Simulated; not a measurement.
SiRu: the effect of functional

SiRu:

```
Ru Si
1.0
     2.93544    0.00000    0.00000
     0.00000    2.93544    0.00000
     0.00000    0.00000    2.93544
Ru Si
1 1
Direct
  0.00000 0.00000 0.00000
  0.50000 0.50000 0.50000
```

The cell comes from a database or a generator and needn't be the stable form of this composition.

The cell isn't the ideal one: volume scaled by 1.02.

Alike in all runs:

* Program: an electronic-structure code
* Task: single point
* Potentials or basis: all-electron LAPW, scalar-relativistic
* Cutoff: 246 eV (chosen from the basis error)
* Basis error allowed: 0.001 eV/atom
* k mesh: 9 × 9 × 9
* Occupations: fermi-dirac, width 0.05 eV
* Spin: no spin polarisation

One run gave: pressure -11.1 GPa. Which functional did it use?
A. PBEsol
B. r2SCAN
C. LDA

C.

```tsv
functional	pressure (GPa)
LDA	-11.1
PBEsol	-6.6
r2SCAN	-5.5
```

Runs at the PBE level aren't shown here.

Timing: 3 timed runs behind this (inputs of 2 atoms) needed 14 to 19 s of wall time each, on one thread of Intel Xeon at 2.5 GHz (Skylake/Cascade Lake). The hosts were shared with other jobs. The program was a development build.
